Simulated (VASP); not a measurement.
# CaO: 2 changes to a working input (levels at Γ with a hybrid functional)

CaO, Fm-3m (no. 225), 2 atoms in the cell. LDA0; PAW potentials Ca_sv, O (PBE set).

This input works:

INCAR.step1:
```
PREC = Accurate
ENCUT = 450
EDIFF = 1E-5
ISMEAR = 0
SIGMA = 0.02
LREAL = F
LASPH = T
GGA_COMPAT = F
ALGO = Normal
NELM = 150
ISIF = 2
LWAVE = T
LCHARG = F
GGA = PE
NBANDS = 15
KPAR = 4
```

INCAR.step2:
```
PREC = Accurate
ENCUT = 450
EDIFF = 1E-6
ISMEAR = 0
SIGMA = 0.02
LREAL = F
LASPH = T
GGA_COMPAT = F
ALGO = Normal
NELM = 150
ISIF = 2
LWAVE = F
LCHARG = F
ISTART = 1
GGA = CA
LHFCALC = T
AEXX = 0.25
NBANDS = 15
PRECFOCK = Fast
HFRCUT = 0
KPAR = 4
LMAXFOCK = 4
```

KPOINTS:
```
Automatic mesh
0
Gamma
  6 6 6
  0 0 0
```

POSCAR:
```
CaO
1.0
    0.0000000000      2.4035556960      2.4035556960
    2.4035556960      0.0000000000      2.4035556960
    2.4035556960      2.4035556960      0.0000000000
Ca O
1 1
Direct
    0.0000000000      0.0000000000      0.0000000000
    0.5000000000      0.5000000000      0.5000000000
```

Commands (each step's output is kept before the next begins):
```
cat potpaw_PBE.64/Ca_sv/POTCAR potpaw_PBE.64/O/POTCAR > POTCAR
cp INCAR.step1 INCAR
mpirun -np 4 vasp_std > vasp.out
cp INCAR.step2 INCAR
mpirun -np 4 vasp_std > vasp.out
```

Change A:

k mesh: 6 × 6 × 6 becomes 1 × 1 × 1.

Change B:

```
(step 2)
+ NKRED = 5
```

How does each of the changed runs end?

## Answer

- A: The run ends normally, but its results are wrong: pressure 39.80 in place of -5.76 GPa; width of the valence levels at Γ 43.150 in place of 39.869 eV; direct gap at Γ 5.744 in place of 6.933 eV. One k point for a small cell.
- B: VASP stops with «internal error in FOCK_FCC: number of k-points incorrect 5 216 5 5». Downsampling factor that doesn't divide the mesh.

A small cell has a large Brillouin zone, which one k point can't stand for.
NKRED thins the mesh of the exact exchange, so it has to divide the number of k points along each axis.

The working inputs serve as the yardstick here. Their own meshes and cutoffs needn't be converged.
